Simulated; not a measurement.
# Si3N4 with Ge replacing Si: field gradients at two levels of theory

Cell: a supercell of Si3N4 (space group P6_3/m) built from an entry of the Crystallography Open Database (COD; perhaps a calculated or model structure), with the ions relaxed around the defect (PBE).

Space group Pm (No. 6); a = 7.6044, b = 8.7189, c = 7.6044 Å, β = 120.00°.

| site | Wyckoff | site symmetry | x | y | z |
| --- | --- | --- | --- | --- | --- |
| Ge | 1b | m | 0.4082 | 0.5000 | 0.2370 |
| Si2 | 2c | 1 | 0.4047 | 0.1639 | 0.2315 |
| Si4 | 2c | 1 | 0.1721 | 0.3313 | 0.4081 |
| Si5 | 1a | m | 0.1716 | 0.0000 | 0.4061 |
| Si7 | 1b | m | 0.7723 | 0.5000 | 0.1727 |
| Si8 | 2c | 1 | 0.7656 | 0.1666 | 0.1729 |
| Si10 | 2c | 1 | 0.5937 | 0.3330 | 0.7664 |
| Si11 | 1a | m | 0.5935 | 0.0000 | 0.7670 |
| Si13 | 1b | m | 0.8315 | 0.5000 | 0.5980 |
| Si14 | 2c | 1 | 0.8257 | 0.1663 | 0.5931 |
| Si16 | 2c | 1 | 0.2328 | 0.3320 | 0.8254 |
| Si17 | 1a | m | 0.2322 | 0.0000 | 0.8252 |
| N19 | 1b | m | 0.2980 | 0.5000 | 0.9618 |
| N20 | 2c | 1 | 0.3016 | 0.1660 | 0.9701 |
| N22 | 2c | 1 | 0.3260 | 0.3242 | 0.3029 |
| N23 | 1a | m | 0.3258 | 0.0000 | 0.2982 |
| N25 | 1b | m | 0.0335 | 0.5000 | 0.3289 |
| N26 | 2c | 1 | 0.0266 | 0.1659 | 0.3320 |
| N28 | 2c | 1 | 0.7013 | 0.3334 | 0.0287 |
| N29 | 1a | m | 0.6990 | 0.0000 | 0.0289 |
| N31 | 1b | m | 0.6688 | 0.5000 | 0.6968 |
| N32 | 2c | 1 | 0.6705 | 0.1663 | 0.6998 |
| N34 | 2c | 1 | 0.9714 | 0.3319 | 0.6721 |
| N35 | 1a | m | 0.9701 | 0.0000 | 0.6700 |
| N37 | 1b | m | 0.6812 | 0.5000 | 0.3387 |
| N38 | 2c | 1 | 0.6648 | 0.1666 | 0.3326 |
| N40 | 2c | 1 | 0.3338 | 0.3323 | 0.6669 |
| N41 | 1a | m | 0.3330 | 0.0000 | 0.6658 |

One atom of each set is listed; the run and its k-mesh use a cell of 42 atoms with edges of 7.60, 7.60, 8.72 Å.

First run. All values are calculated (DFT, PBE, plane waves and PAW, scalar-relativistic, 420 eV cutoff, Γ-centred 3×3×2 k-points, Fermi–Dirac smearing 0.01 eV), not measured.

| site | V_zz (10²¹ V/m²) | η |
| --- | --- | --- |
| Ge | 2.91 | 0.39 |
| Si4 | 0.97 | 0.50 |
| Si13 | 1.34 | 0.10 |
| N19 | -5.67 | 0.24 |
| N22 | -5.69 | 0.47 |
| N23 | -4.65 | 0.13 |
| N25 | -4.79 | 0.16 |
| N26 | -4.89 | 0.09 |
| N28 | -4.88 | 0.08 |
| N31 | -4.79 | 0.07 |
| N37 | -5.85 | 0.38 |
| N38 | -4.74 | 0.04 |
| N40 | -4.76 | 0.11 |
| N41 | -4.86 | 0.02 |

Second run. The same atoms and settings, except that the functional is r2SCAN and the cutoff is 500 eV.

Question: What does the second run give?

Answer: 

```tsv
site	V_zz	η	change of V_zz
Ge	3.02	0.35	+0.11
Si4	0.97	0.47	0.00
Si13	1.32	0.08	-0.02
N19	-5.67	0.25	0.00
N22	-5.68	0.49	+0.01
N23	-4.62	0.13	+0.03
N25	-4.77	0.17	+0.02
N26	-4.88	0.09	+0.01
N28	-4.86	0.09	+0.02
N31	-4.77	0.08	+0.02
N37	-5.93	0.39	-0.08
N38	-4.80	0.04	-0.06
N40	-4.83	0.11	-0.07
N41	-4.93	0.02	-0.07
```

The largest change of V_zz is on Ge, from 2.91 to 3.02. In per cent, |V_zz| changes by +4 on Ge, -1 to +1 on Si, -1 to +1 on N (all sites that start above 0.5). The table leaves out 14 of the 28 sites, with |V_zz| up to 4.99; their tensors move by 0.04 at most along any direction. The statements above cover all sites.

The defect repeats with the cell of 42 atoms, so it feels its images: sites between two images don't show the values beside a lone defect, and zeros or small values of η there can come from the images' arrangement. N and Si carry a gradient in the pure host already, so the values there aren't the defect's effect alone. The relaxation keeps the site symmetry m of the start, so the impurity can move only within its mirror plane; a start off the site could end lower.
For the first run: The cell keeps the host's lattice, where the PBE pressure is 8 GPa.

Run times: of two timed runs behind this (inputs of 42 atoms), the shorter needed 4.3 min of wall time and the longer 5.5 min, on one thread of Arm Neoverse V1. Launch command: `dft run input.yaml --threads 1 --pin off --max-ram 3072MiB --backend cpu --events-out ev --progress --plain --runs-dir out`. The machines were shared, so the times are rough. The program was a development build.
